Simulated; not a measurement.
## Compressing AlGaN2: a fit and a missing row

AlGaN2, P3m1, a = 3.143 Å, c = 5.093 Å. The structure is a Materials Project entry; whether it is the stable form wasn't checked. The program: r2SCAN, PAW, 500 eV, Γ-centred 12×12×6 mesh on 4 atoms, Gaussian smearing 0.02 eV; no spin polarisation. Shape and atoms are relaxed at each volume; pressure is positive in compression.

| V (Å³/atom) | P (GPa) |
| --- | --- |
| 9.588 | ? |
| 9.915 | 23.32 |
| 10.242 | 14.34 |
| 10.568 | 6.63 |
| 10.895 | 0.00 |
| 11.222 | -5.69 |
| 11.549 | -10.57 |
| 11.985 | -16.01 |

Task: Take V0 = 10.895 Å³/atom, fit the third-order Birch–Murnaghan form to the other rows, and predict the missing pressure.

Result: With the Eulerian strain f = ½[(V0/V)^(2/3) − 1] and y = P/[3f(1 + 2f)^(5/2)], the form is the line y = B0 + 1.5 B0 (B0′ − 4) f. Rows (f, y): 0.03243, 204.8; 0.02103, 205.0; 0.01026, 204.7; -0.00976, 204.1; -0.01906, 203.7; -0.03079, 203.2. Means f = 0.0006850, y = 204.25; Σ(Δf)² = 0.003003, ΣΔfΔy = 0.08250; the slope is their ratio. y = 204.2 + 27.47 f GPa, so B0 = 204.2 GPa and B0′ = 4 + 2 × (27.47)/(3 × 204.2) = 4.09. At V = 9.588, f = 0.04446, y = 205.42 and P = 33.90 GPa. The run gave 33.81 GPa, so the fit is 0.09 GPa too high, a small miss on the scale of the series.

Wall time of the runs with 4 atoms in the input, where recorded: r2SCAN fixed-volume relaxation (7 runs), 19 to 31 s each on one thread of Intel Xeon 6975P-C (Granite Rapids); r2SCAN cell relaxation, 38 s on one thread of Intel Xeon Platinum 8488C (Sapphire Rapids). Each time covers all that its run computed. The hosts were shared, and the program was a development build.
